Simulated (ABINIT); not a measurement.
NaFeO2, 4 atoms in the cell. Symmetry: R-3m, No. 166, trigonal system. The conventional cell has a = 3.018 Å, b = 3.018 Å, c = 16.011 Å, α = 90.00°, β = 90.00°, γ = 120.00°. Fe (site symmetry -3m) has 6 O at 2.06 Å as nearest neighbours. Around Na (site symmetry -3m) lie 6 O at 2.35 Å. O (site symmetry 3m) is surrounded by 3 Fe at 2.06 Å and 3 Na at 2.35 Å. The cell is a database's computed one.

| Property | Result |
| --- | --- |
| Program | ABINIT 10.8.3 (patched build) |
| Task | single point |
| Functional | PBE |
| Potentials or basis | JTH PAW PBE v2.0 |
| Cutoff | 1088 eV |
| k mesh | 10 × 10 × 10 |
| Occupations | fermi-dirac, width 0.05 eV |
| Spin | collinear spin, ferromagnetic start |
| Starting moments | [3.0, 0.0, 0.0, 0.0] μB |
| Fine-grid cutoff | 1687.11 eV |

Potentials or basis: JTH PAW PBE v2.0.

Launch:

```sh
$ mpirun --bind-to none -np 4 abinit run.abi > log 2>&1
```

Hardware: 4 MPI ranks on Intel(R) Xeon(R) Platinum 8375C CPU @ 2.90GHz (Ice Lake), with other jobs on the host.

Question: How long does it take, and how much memory?

Answer: Wall time 22 min on 4 MPI ranks on Intel(R) Xeon(R) Platinum 8375C CPU @ 2.90GHz (Ice Lake), with other jobs on the host, peak memory 2.2 GiB a rank. Counts: scf iterations 26, mpi ranks 4, k points 116, bands 24, plane waves 3449.
